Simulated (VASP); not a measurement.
# CrSe2 (P-3m1) in VASP: further runs

The runs below take CrSe2 through single point, with PBE.

Everything below comes from runs of VASP 6.6.1. Logs are shortened: lines on timing, memory, paths and dates and some standing lists are left out, and cuts for length are marked.

## (1) Starting point

The structure is trigonal, space group P-3m1 (No. 164). The conventional cell has a = 3.528 Å, b = 3.528 Å, c = 5.773 Å, α = 90.00°, β = 90.00°, γ = 120.00°. Se (site symmetry 3m) has 3 Cr at 2.49 Å as nearest neighbours. Cr (site symmetry -3m) is surrounded by 6 Se at 2.49 Å.

The cell comes from a database or a generator and needn't be the stable form of this composition.

## (2) Single point, PBE, collinear spin, ferromagnetic start

File INCAR:

```
ALGO     = Normal         # electronic algorithm
EDIFF    = 1E-6           # SCF threshold, eV
ENCUT    = 500            # plane-wave cutoff, eV
GGA      = PE             # functional
ISIF     = 2              # what is computed and relaxed
ISMEAR   = 0              # smearing method
ISPIN    = 2              # spin polarisation
LASPH    = True           # aspherical terms in the spheres
LCHARG   = False          # write CHGCAR
LMAXMIX  = 4              # l up to which the mixer works
LORBIT   = 11             # projections on sites
LREAL    = False          # projectors in reciprocal space
LWAVE    = False          # write WAVECAR
MAGMOM   = 0 0 3          # initial moments
NBANDS   = 20             # bands
NELM     = 120            # most SCF steps
PREC     = Accurate       # precision mode
SIGMA    = 0.02           # smearing width, eV
```

File KPOINTS:

```
k-points
0
Gamma
  9 9 5
```

File POSCAR:

```
CrSe2
3.5281
    0.999990307418      0.000000000000      0.000000000000
   -0.499995153709      0.866017009750      0.000000000000
    0.000000000000      0.000000000000      1.636299102293
Se Cr
2 1
Direct
    0.3333333333      0.6666666667      0.2471489900
    0.6666666667      0.3333333333      0.7528510100
    0.0000000000      0.0000000000      0.0000000000
```

Potentials or basis: VASP PAW PBE potentials, release 64 (Se, Cr).

The run is started by

```console
$ cat potpaw_PBE.64/Se/POTCAR potpaw_PBE.64/Cr/POTCAR > POTCAR
$ mpirun -np 1 vasp_std > vasp.out
```

OUTCAR:

```text
EDIFF = 1E-6
   ENCUT = 500
   GGA = PE
   ISIF = 2
   ISMEAR = 0
   ISPIN = 2
   LASPH = True
   LORBIT = 11
   LREAL = False
   NELM = 120
   PREC = Accurate

 ion  position               nearest neighbor table
   1  0.333  0.667  0.247-   3 2.49   3 2.49   3 2.49
   2  0.667  0.333  0.753-   3 2.49   3 2.49   3 2.49
   3  0.000  0.000  0.000-   1 2.49   2 2.49   1 2.49   2 2.49   2 2.49   1 2.49

  LATTYP: Found a hexagonal cell.
 ALAT       =     3.5280658036
 C/A-ratio  =     1.6363149624

  Lattice vectors:

 A1 = (   3.5280658036,   0.0000000000,   0.0000000000)
 A2 = (  -1.7640329018,   3.0553946121,   0.0000000000)
 A3 = (   0.0000000000,   0.0000000000,   5.7730268628)

Analysis of symmetry for initial positions (statically):
=====================================================================
 Subroutine PRICEL returns:
 Original cell was already a primitive cell.

 Routine SETGRP: Setting up the symmetry group for a
 hexagonal supercell.

 Subroutine GETGRP returns: Found 12 space group operations
 (whereof 12 operations were pure point group operations)
 out of a pool of 24 trial point group operations.

The static configuration has the point symmetry D_3d.

Analysis of symmetry for dynamics (positions and initial velocities):
=====================================================================
 Subroutine PRICEL returns:
 Original cell was already a primitive cell.

 Routine SETGRP: Setting up the symmetry group for a
 hexagonal supercell.

 Subroutine GETGRP returns: Found 12 space group operations
 (whereof 12 operations were pure point group operations)
 out of a pool of 24 trial point group operations.

The dynamic configuration has the point symmetry D_3d.

Analysis of structural, dynamic, and magnetic symmetry:
=====================================================================
 Subroutine PRICEL returns:
 Original cell was already a primitive cell.

 Routine SETGRP: Setting up the symmetry group for a
 hexagonal supercell.

 Subroutine GETGRP returns: Found 12 space group operations
 (whereof 12 operations were pure point group operations)
 out of a pool of 24 trial point group operations.

The overall configuration has the point symmetry D_3d.

 Subroutine INISYM returns: Found 12 space group operations
 (whereof 12 operations are pure point group operations),
 and found     1 'primitive' translations

----------------------------------------------------------------------------------------

                                     Primitive cell

[... 114 lines left out ...]
  Fermi-wavevector in a.u.,A,eV,Ry     =   1.082671  2.045951 15.948428  1.172176
  Thomas-Fermi vector in A             =   2.218718
   LORBIT       =     11    0 simple, 1 ext, 2 COOP (PROOUT), +10 PAW based schemes
   GGA     = PE    functional components
   LHFCALC =     F    Hartree Fock is set to
   AEXX    =    0.0000 exact exchange contribution
   IVDW    =     0    specifies the selected vdW correction
   LEPSILON=     F    determine dielectric tensor
   LRPA    =     F    only Hartree local field effects (RPA)
 spin polarized calculation
 Gauss-broadening in eV      SIGMA  =   0.02
  energy-cutoff  :      500.00
  volume of cell :       62.23
 maximum number of plane-waves:      1599
 NGX is ok and might be reduce to    28
   NGX = 13   NGY = 13   NGZ = 21

 number of electron      17.9999997 magnetization       2.2147318

 Free energy of the ion-electron system (eV)
  ---------------------------------------------------
  ext. energy  EPLUGINS =         0.00000000
  ---------------------------------------------------
  free energy    TOTEN  =       -17.86205143 eV

  energy without entropy =      -17.86163312  energy(sigma->0) =      -17.86184227

 E-fermi :   3.7359     XC(G=0): -10.0345

 val. band max:        3.7351179787   @ k =   0.2222  -0.0000   0.2000
 cond. band min:       3.7373466572   @ k =   0.3333  -0.0000   0.4000
 fundamental gap:      0.0022286786
 Fermi energy:         3.7359261665

 spin component 1

 k-point     1 :       0.0000    0.0000    0.0000
  band No.  band energies     occupation
      1     -10.2041      1.00000
      2      -8.4729      1.00000
      3      -1.5946      1.00000
      4       0.9075      1.00000
      5       0.9075      1.00000
      6       2.5933      1.00000
[... 541 lines left out ...]
     19      14.8888      0.00000
     20      15.6425      0.00000

 [... further k-points ...]

 spin component 2

 k-point     1 :       0.0000    0.0000    0.0000
  band No.  band energies     occupation
      1     -10.3276      1.00000
      2      -8.6839      1.00000
      3      -1.4079      1.00000
      4       1.6489      1.00000
      5       1.6489      1.00000
      6       4.3150      0.00000
[... 541 lines left out ...]
     19      15.1259      0.00000
     20      15.7137      0.00000

 [... further k-points ...]
[... 5 lines left out ...]
  --------------------------------------------------------------------------------------
  -------------------------------------------------------------------------------------
  Total       -0.0247433     -0.0247433      0.3981945      0.0000000      0.0000000      0.0000000
  in kB       -0.6370311     -0.6370311     10.2517565      0.0000000      0.0000000      0.0000000
  external PRESSURE =       2.9925647 kB  Pullay stress =       0.0000000 kB

 VOLUME and BASIS-vectors are now :
 -----------------------------------------------------------------------------
  energy-cutoff  :      500.00
  volume of cell :       62.23
      direct lattice vectors                 reciprocal lattice vectors
     3.528065804  0.000000000  0.000000000     0.283441425  0.163644983  0.000000000
    -1.764032902  3.055394612  0.000000000     0.000000000  0.327289966  0.000000000
     0.000000000  0.000000000  5.773026863     0.000000000  0.000000000  0.173219357

 POSITION                                       TOTAL-FORCE (eV/Angst)
 -----------------------------------------------------------------------------------
     -0.00000      2.03693      1.42680         0.000000     -0.000000      0.124848
      1.76403      1.01846      4.34623        -0.000000      0.000000     -0.124848
      0.00000      0.00000      0.00000         0.000000      0.000000      0.000000
 -----------------------------------------------------------------------------------
    total drift:                                0.000000     -0.000000      0.000000

  FREE ENERGIE OF THE ION-ELECTRON SYSTEM (eV)
  ---------------------------------------------------
  free  energy   TOTEN  =       -17.8620514284 eV

  energy  without entropy=      -17.8616331155  energy(sigma->0) =      -17.86184227

 total charge

# of ion       s       p       d       tot
------------------------------------------
    1        1.478   2.300   0.040   3.819
    2        1.478   2.300   0.040   3.819
    3        0.397   0.533   4.297   5.227
--------------------------------------------------
tot          3.354   5.134   4.377  12.864

 magnetization (x)

# of ion       s       p       d       tot
------------------------------------------
    1       -0.004  -0.193   0.007  -0.190
    2       -0.004  -0.193   0.007  -0.190
    3        0.045   0.021   2.537   2.602
--------------------------------------------------
tot          0.036  -0.366   2.552   2.221
```

OSZICAR:

```text
N       E                     dE             d eps       ncg     rms          rms(c)
DAV:   1     0.102199691203E+03    0.10220E+03   -0.67566E+03  4048   0.781E+02
DAV:   2    -0.901794920771E+01   -0.11122E+03   -0.98915E+02  4100   0.181E+02
DAV:   3    -0.198918700789E+02   -0.10874E+02   -0.10435E+02  5076   0.625E+01
DAV:   4    -0.201640145621E+02   -0.27214E+00   -0.27116E+00  4904   0.992E+00
DAV:   5    -0.201682524998E+02   -0.42379E-02   -0.42372E-02  4940   0.133E+00    0.149E+01
DAV:   6    -0.276618611212E+02   -0.74936E+01   -0.17333E+01  5096   0.702E+01    0.351E+01
DAV:   7    -0.176899935153E+02    0.99719E+01   -0.24068E+01  5208   0.827E+01    0.652E+00
DAV:   8    -0.178059156447E+02   -0.11592E+00   -0.14870E+00  5120   0.882E+00    0.248E+00
DAV:   9    -0.178556061524E+02   -0.49691E-01   -0.12487E-01  5676   0.396E+00    0.126E+00
DAV:  10    -0.178619328277E+02   -0.63267E-02   -0.19808E-02  5912   0.137E+00    0.476E-01
DAV:  11    -0.178618603529E+02    0.72475E-04   -0.23837E-03  5288   0.433E-01    0.182E-01
DAV:  12    -0.178620855915E+02   -0.22524E-03   -0.45066E-04  5332   0.194E-01    0.926E-02
DAV:  13    -0.178620304230E+02    0.55169E-04   -0.72962E-05  4796   0.566E-02    0.319E-02
DAV:  14    -0.178620446226E+02   -0.14200E-04   -0.95561E-06  4536   0.225E-02    0.173E-02
DAV:  15    -0.178620499924E+02   -0.53698E-05   -0.53037E-06  4492   0.160E-02    0.939E-03
DAV:  16    -0.178620512940E+02   -0.13015E-05   -0.12905E-06  4432   0.949E-03    0.238E-03
DAV:  17    -0.178620514284E+02   -0.13441E-06   -0.14301E-07  2808   0.274E-03
   1 F= -.17862051E+02 E0= -.17861842E+02  d E =-.418313E-03  mag=     2.2148
```

Run time: 84 s. Hardware: 1 thread of Intel Xeon Platinum 8488C (Sapphire Rapids), shared host; peak memory 0.26 GiB.

Results:

```yaml
Free_energy: -17.8621 eV
Pressure: 0.3 GPa
Largest_force: 0.125 eV/Å
Band_gap_on_the_k_mesh: none (metal or under the smearing width)
Net_moment: 2.21 μB per cell
Site_moments: Se -0.19; Cr +2.60 μB
Valence_electrons_inside_the_program's_atomic_spheres: Se 3.82; Cr 5.23
```

Forces in eV/Å, atoms in the order of the input:
```
Se   0.000  0.000  0.125
Se   0.000  0.000 -0.125
Cr   0.000  0.000  0.000
```

Caveat: this functional lacks dispersion, which binds the layers, so the pressure and a relaxed spacing across them are unreliable; a cell with one magnetic atom can't hold antiferromagnetic order, which such compounds often take. With open d or f shells a metallic result of PBE can be an artefact of self-interaction; +U or a hybrid may open a gap.

## (3) Single point, PBE, collinear spin, ferromagnetic start

File run.py:

```python
from ase.calculators.vasp import Vasp
from ase.dft.bandgap import bandgap
from ase.io import read

atoms = read('CrSe2.xyz')
atoms.set_initial_magnetic_moments([0.0, 0.0, 3.0])
calc = Vasp(
    directory='calc',
    xc='pbe',
    pp='PBE',
    setups='minimal',
    prec='Accurate',
    encut=500,
    ediff=1e-06,
    ismear=0,
    sigma=0.02,
    lreal=False,
    lasph=True,
    nelm=150,
    algo='Normal',
    isif=2,
    lwave=False,
    lcharg=True,
    ispin=2,
    lorbit=11,
    lmaxmix=4,
    lelf=True,
    lvhar=True,
    kpts=[9, 9, 5],
    gamma=True,
)
atoms.calc = calc

print('energy (eV):', atoms.get_potential_energy())
print('free energy (eV):', atoms.get_potential_energy(force_consistent=True))
print('forces (eV/A):')
print(atoms.get_forces())
print('stress (eV/A^3, Voigt):', atoms.get_stress())
print('Fermi level (eV):', calc.get_fermi_level())
print('moment (muB):', atoms.get_magnetic_moment())
print('site moments (muB):', atoms.get_magnetic_moments())
gap, top, bottom = bandgap(calc)
print('band gap (eV):', gap, 'from (spin, k, band)', top, 'to', bottom)
```

File CrSe2.xyz:

```xyz
3
Lattice="3.5280658036 0.0000000000 0.0000000000 -1.7640329018 3.0553946121 0.0000000000 0.0000000000 0.0000000000 5.7730268628" Properties=species:S:1:pos:R:3 pbc="T T T"
Se    -0.0000000002      2.0369297415      1.4267977584
Se     1.7640329020      1.0184648706      4.3462291044
Cr     0.0000000000      0.0000000000      0.0000000000
```

Potentials or basis: VASP PAW PBE potentials, release 64 (Se, Cr).

The run is started by

```console
$ python run.py
```

Wall time 79 s (1 thread of Intel Xeon Platinum 8488C (Sapphire Rapids), shared host); peak memory 0.24 GiB.

The run converged. Its results:

```yaml
Free_energy: -17.8621 eV
Pressure: 0.3 GPa
Largest_force: 0.125 eV/Å
Band_gap_on_the_k_mesh: none (metal or under the smearing width)
Net_moment: 2.21 μB per cell
Site_moments: Se -0.19; Cr +2.60 μB
Valence_electrons_inside_the_program's_atomic_spheres: Se 3.82; Cr 5.23
```

Forces on the atoms (eV/Å):
```
Se   0.000  0.000  0.125
Se   0.000  0.000 -0.125
Cr   0.000  0.000  0.000
```

Stress tensor (GPa, compression positive):
```
-0.06  0.00  0.00
 0.00 -0.06  0.00
 0.00  0.00  1.02
```

Levels at points of the mesh, in eV from the Fermi level:
Spin up:
```tsv
k point	band 6	band 7	band 8	band 9	band 10	band 11	band 12	band 13	band 14	band 15
(0.00, 0.00, 0.00)	-1.14	-1.14	-0.76	0.80	0.80	0.92	2.77	2.77	5.77	6.23
```
Spin down:
| k point | band 5 | band 6 | band 7 | band 8 | band 9 | band 10 | band 11 | band 12 |
| --- | --- | --- | --- | --- | --- | --- | --- | --- |
| (0.00, 0.00, 0.00) | -2.09 | 0.58 | 0.58 | 0.70 | 1.27 | 1.27 | 1.69 | 3.56 |

Caveat: this functional lacks dispersion, which binds the layers, so the pressure and a relaxed spacing across them are unreliable; a cell with one magnetic atom can't hold antiferromagnetic order, which such compounds often take. With open d or f shells a metallic result of PBE can be an artefact of self-interaction; +U or a hybrid may open a gap.

## (4) The reference run

An earlier run on the cell as given: functional PBE; potentials or basis VASP PAW PBE potentials, release 64 (Se, Cr_pv); cutoff 520 eV; k mesh 9 × 9 × 5; occupations fermi-dirac, width 0.05 eV; collinear spin, ferromagnetic start; starting moments [0.0, 0.0, 3.0] μB.

* Pressure: 0.4 GPa
* Largest force: 0.121 eV/Å
* Band gap on the k mesh: none (metal or under the smearing width)
* Net moment: 2.20 μB per cell
* Site moments: Se -0.19; Cr +2.55 μB
* Valence electrons inside the program's atomic spheres: Se 3.82; Cr 10.70
